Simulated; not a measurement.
# BP: a vibration from a frozen displacement

All numbers below come from DFT PBEsol, scalar-relativistic, plane waves, PAW. Settings: plane waves to 420 eV, k-mesh 6×6×6 (Γ-centred), Gaussian smearing 0.05 eV. No spin polarisation. Energies are free energies at this smearing, counted from the undisturbed cell; pressure is positive in compression.

The undisturbed cell (as given, not relaxed at this level; it stands at -2.0 GPa):

```xyz
8
Lattice="4.5380 0.0000 0.0000 0.0000 -4.5380 0.0000 0.0000 0.0000 -4.5380" Properties=species:S:1:pos:R:3 pbc="T T T"
B     0.0000   -2.2690   -2.2690
B     2.2690    0.0000   -2.2690
B     2.2690   -2.2690    0.0000
B     0.0000    0.0000    0.0000
P     3.4035   -3.4035   -3.4035
P     1.1345   -1.1345   -3.4035
P     1.1345   -3.4035   -1.1345
P     3.4035   -1.1345   -1.1345
```

Atom 5 (P) is moved by x along the Cartesian unit vector (0.577, 0.577, 0.577); the cell and all other atoms stay fixed. The cell's volume is 93.45 Å³; the moved atoms weigh 30.974 u together and the others 136.161 u.

```csv
x (Å),ΔE (meV/cell),total force on the moved atoms along the move (eV/Å),pressure (GPa)
-0.3000,780.95,4.4995,-0.3904
-0.2250,469.25,3.7691,-0.9885
-0.1500,221.99,2.7803,-1.4833
-0.0750,58.91,1.5246,-1.8286
0.0000,0.00,0.0000,-1.9589
0.0750,66.38,-1.8244,-1.8029
0.1500,282.77,-4.0144,-1.2766
0.2250,680.31,-6.6771,-0.2814
0.2625,959.34,-8.2331,0.4278
0.3000,1300.08,-9.9725,1.2996
```

Q: What frequency belongs to this motion?

A: The force constant is k = −dF/dx = 22.326 eV/Å², from the parabola through x = -0.0750, 0 and 0.0750. In every cell the moved atoms swing against the rest, so the mass is μ = m₁m₂/(m₁ + m₂) = 25.234 u, and ν̃ = 521.5 cm⁻¹ × √(|k|/μ) = 491 cm⁻¹, at this cell's pressure of -2.0 GPa. The pattern needn't be a normal mode: ν̃² is then a weighted mean of the squared nonzero frequencies at the zone centre of this cell, taken without macroscopic field, so it lies between the lowest and the highest of them.

Q: How far does the harmonic law reach?

A: At x = -0.300 Å, kx²/2 = 1004.68 meV against the computed 780.95 meV (-22.3 %): the well softens in this direction at large amplitude.

Time and hardware: 10 of the runs behind this (PBEsol single point; inputs of 8 atoms) took 4.6 to 7.7 s of wall time each (median 5.7 s), on 2 threads (processor not recorded). Launch command: `dft run input.yaml --threads 2 --pin off --max-ram 2560MiB --backend cpu --events-out ev --progress --plain --runs-dir out`. The program was a development build.
